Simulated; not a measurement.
Structure: In2O3 in the corundum structure, at its r2SCAN minimum. The symmetry is R-3c (No. 167, trigonal); conventional cell a = 5.508 Å, c = 14.563 Å, 12.75 Å³ an atom. In is surrounded by 6 O at 2.13–2.26 Å; O is surrounded by 4 In at 2.13–2.26 Å.

The questions ask for values computed with a plane-wave code on this geometry. Calculated for a static, non-magnetic cell.

Given (6×6×6 mesh): PBE gives an indirect gap of 1.22 eV, from Γ–S₀ (0.50 of the way from Γ) to Γ; the least direct gap is 1.27 eV at Γ.

Question: How does the gap change from PBE to PBE+SOC (6×6×6)?

Answer: The PBE+SOC gap is indirect, 1.22 eV (k = (0, 0.193, -0.198) to Γ), below the direct gap of 1.26 eV at Γ. The gap differs by 0.00 eV from PBE's.

Question: Estimate the gap with r2SCAN on 6×6×6.

Answer: r2SCAN gives an indirect gap of 1.80 eV, from k = (0, 0.193, -0.198) to Γ; the least direct gap is 1.84 eV at Γ. The gap differs by +0.58 eV from PBE's.

Question: Estimate the gap with HSE06 on 4×4×4.

Answer: With HSE06 the valence top lies at k = (0, 0.193, -0.198) and the conduction bottom at Γ, 2.73 eV higher; the smallest vertical gap, at Γ, is 2.74 eV. Least and direct gap differ so little that the kind isn't settled. The gap differs by +1.51 eV from PBE's.

Question: Estimate the gap with DDH-PBE0 on 4×4×4.

Answer: DDH-PBE0 gives an indirect gap of 2.95 eV, from k = (0, 0.193, -0.198) to Γ; the least direct gap is 2.97 eV at Γ. Least and direct gap differ so little that the kind isn't settled. The share of exact exchange is 0.199. The gap differs by +1.73 eV from PBE's.

Question: Order these levels by the gap that they give, smallest first.
A. HSE06
B. PBE
C. PBE0
D. r2SCAN
E. DDH-PBE0
F. LDA

Answer: F (1.10 eV), B (1.22 eV), D (1.80 eV), A (2.73 eV), E (2.95 eV), C (3.42 eV).

Question: What are ε∞ and the Born charges with PBE?

Answer: The electronic dielectric tensor ε∞ is 5.09 along x and y, 4.85 along z. Born charges, averaged over directions: In +3.36, O -2.24 e.

Question: Relaxed again with PBEsol, is the cell stable at the zone centre, and where do its optical modes lie?

Answer: All optical modes at Γ are real, from 122 to 588 cm⁻¹ without the longitudinal term; this says nothing of other wave vectors. The long-range field leaves the highest mode where it is. The program warns that the force constants, and all that is formed from them, aren't settled on this k mesh.

Question: How do these values compare with experiment?

Answer:
Comparison with experiment:
- Gap, measured 3.08 eV (optical): PBE 1.22 (-1.86), PBE+SOC 1.22 (-1.86), r2SCAN 1.80 (-1.28), HSE06 2.73 (-0.35), DDH-PBE0 2.95 (-0.13), LDA 1.10 (-1.98), PBE0 3.42 (+0.34) eV. Source: 3.08 eV (optical gap from linear extrapolation of the absorption edge; UV-visible absorption, Tauc-type extrapolation; powder; Tauc-type extrapolation of powder absorption edge; transition type (direct or indirect) not stated; optical onset may differ from fundamental gap; “Fabrication and performance enhancement of an In2O3/BiVO4 heterojunction for N-butanol gas sensing applications”, 2024, pmc:11650617).
Measured gaps include zero-point and thermal shifts, optical ones also the exciton binding, and spin-orbit coupling, which only the levels marked +SOC hold. Reports marked as nanostructured, strained, doped, implanted or mixed samples, and transport gaps, were set aside.

Where an edge lies off the special points, it is a point of the mesh or the k point where a search put PBE's edge or least direct gap, reused for the other functionals, whose own edges may lie a little apart; PBE's own value is read along its path and can be a few hundredths of an eV high.

Coordinates of k points refer to the reciprocal vectors of the primitive cell of the runs.

The meshes of the hybrids are coarse, so their gaps aren't converged to the digits shown.

Set aside, since their points miss a band edge that the other levels read or their mesh is too coarse: LC-ωPBE.

Cost: 12 timed runs behind this took 4.4 s to 5.3 min of wall time each (median 45 s), on 4 threads of Arm Neoverse V2. Of these: LDA single point (10 atoms), 4.4 s; r2SCAN single point (10 atoms), 9.3 s; PBEsol relaxation (10 atoms), 24 s; r2SCAN relaxation (10 atoms), 43 s; HSE06 single point (10 atoms), 2.4 min; PBEsol phonon run, 5.3 min. Launch command: `dft run input.yaml --threads 4 --pin off --max-ram 7372MiB --backend cpu --events-out ev --progress --plain --runs-dir out`. Each time covers all that its run computed. The hosts were shared, so the times are rough. The program was a development build.
